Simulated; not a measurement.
# LaTe3: a single-point run

Aim: a sound single-point run of LaTe3. The structure is shown as the input types it.

Program: an electronic-structure code. Level of theory: DFT PBE, scalar-relativistic, plane waves, PAW; settings changed (as first typed). These are calculated values, not measurements.

1 further run of the same task is left out (set aside as unsound or not needed). Runs told in other sessions of the task aren't counted.

## (1) Starting point

The structure is orthorhombic, space group Cmcm (No. 63). The conventional cell has a = 3.103 Å, b = 19.661 Å, c = 3.102 Å, α = 90.00°, β = 90.00°, γ = 90.00°. La (site symmetry m2m) has 9 Te at 2.29 to 2.41 Å in its first shell of neighbours. Te (site symmetry m2m) has 4 Te at 2.19 Å and 2 La at 2.41 Å in its first shell of neighbours. Te (site symmetry m2m) is surrounded by 5 La at 2.29 to 2.37 Å.

Structure file:

```cif
data_structure
_symmetry_space_group_name_H-M 'Cmcm'
_symmetry_Int_Tables_number 63
_cell_length_a 3.1035
_cell_length_b 19.6613
_cell_length_c 3.1020
_cell_angle_alpha 90.000
_cell_angle_beta 90.000
_cell_angle_gamma 90.000
_cell_volume 189.28
loop_
_atom_site_label
_atom_site_type_symbol
_atom_site_symmetry_multiplicity
_atom_site_Wyckoff_symbol
_atom_site_fract_x
_atom_site_fract_y
_atom_site_fract_z
_atom_site_occupancy
La1 La 4 c 0.00000 0.82678 0.75000 1
Te1 Te 4 c 0.50000 0.57963 0.75000 1
Te2 Te 4 c 0.50000 0.92035 0.75000 1
Te3 Te 4 c 0.00000 0.70640 0.75000 1
```

## (2) The calculation

Contents of input.yaml:

```yaml
crystal:
  lattice:
    - [0.0, 0.0, -6.20396491]
    - [6.206972, 0.0, 0.0]
    - [-1.551743, -9.83066931, 0.0]
  atoms:
    - { symbol: La, position: [0.125, 0.0866116774, 0.3464467095] }
    - { symbol: La, position: [0.625, 0.0866116774, 0.3464467095] }
    - { symbol: La, position: [0.125, 0.5866116774, 0.3464467095] }
    - { symbol: La, position: [0.625, 0.5866116774, 0.3464467095] }
    - { symbol: La, position: [0.375, 0.4133883226, 0.6535532905] }
    - { symbol: La, position: [0.875, 0.4133883226, 0.6535532905] }
    - { symbol: La, position: [0.375, 0.9133883226, 0.6535532905] }
    - { symbol: La, position: [0.875, 0.9133883226, 0.6535532905] }
    - { symbol: Te, position: [0.125, 0.4601869918, 0.8407479673] }
    - { symbol: Te, position: [0.625, 0.4601869918, 0.8407479673] }
    - { symbol: Te, position: [0.125, 0.9601869918, 0.8407479673] }
    - { symbol: Te, position: [0.625, 0.9601869918, 0.8407479673] }
    - { symbol: Te, position: [0.375, 0.0398130082, 0.1592520327] }
    - { symbol: Te, position: [0.875, 0.0398130082, 0.1592520327] }
    - { symbol: Te, position: [0.375, 0.5398130082, 0.1592520327] }
    - { symbol: Te, position: [0.875, 0.5398130082, 0.1592520327] }
    - { symbol: Te, position: [0.125, 0.2898234188, 0.1592936752] }
    - { symbol: Te, position: [0.625, 0.2898234188, 0.1592936752] }
    - { symbol: Te, position: [0.125, 0.7898234188, 0.1592936752] }
    - { symbol: Te, position: [0.625, 0.7898234188, 0.1592936752] }
    - { symbol: Te, position: [0.375, 0.2101765812, 0.8407063248] }
    - { symbol: Te, position: [0.875, 0.2101765812, 0.8407063248] }
    - { symbol: Te, position: [0.375, 0.7101765812, 0.8407063248] }
    - { symbol: Te, position: [0.875, 0.7101765812, 0.8407063248] }
    - { symbol: Te, position: [0.125, 0.1467979357, 0.5871917427] }
    - { symbol: Te, position: [0.625, 0.1467979357, 0.5871917427] }
    - { symbol: Te, position: [0.125, 0.6467979357, 0.5871917427] }
    - { symbol: Te, position: [0.625, 0.6467979357, 0.5871917427] }
    - { symbol: Te, position: [0.375, 0.3532020643, 0.4128082573] }
    - { symbol: Te, position: [0.875, 0.3532020643, 0.4128082573] }
    - { symbol: Te, position: [0.375, 0.8532020643, 0.4128082573] }
    - { symbol: Te, position: [0.875, 0.8532020643, 0.4128082573] }
basis:
  ecutwfc: 420
  xc_grid: 2
kpoints:
  mp_grid: { grid: [3, 3, 2], shift: [0.0, 0.0, 0.5] }
hamiltonian:
  xc: pbe
scf:
  occupations: { method: gaussian, width: 0.05 }
  max_iter: 50
output:
  forces: true
  eigenvalues: true
  stress: true
```

The run is started by

```console
$ dft run input.yaml --threads 8 --pin off --max-ram 14336MiB --backend cpu --events-out ev --progress --plain --runs-dir out
```

Q: Will this input give a usable result? If not, why, and what should change?

The run converged and reported no error. It gives a pressure of 479 GPa and a largest force of 14.0 eV/Å, which is large; a structure far from rest gives such values too, whatever the setting.

The structure was scaled down until the atoms press into each other. The shortest distance in the input is 2.19 Å, between atoms 11 (Te) and 23 (Te).

Fix: restore the intended size.

Time and hardware: of two timed runs behind this (inputs of 32 atoms), the shorter needed 10 s of wall time and the longer 20 s, on 8 threads of Arm Neoverse V1. For example: PBE single point, 20 s. The hosts were shared, and the program was a development build.
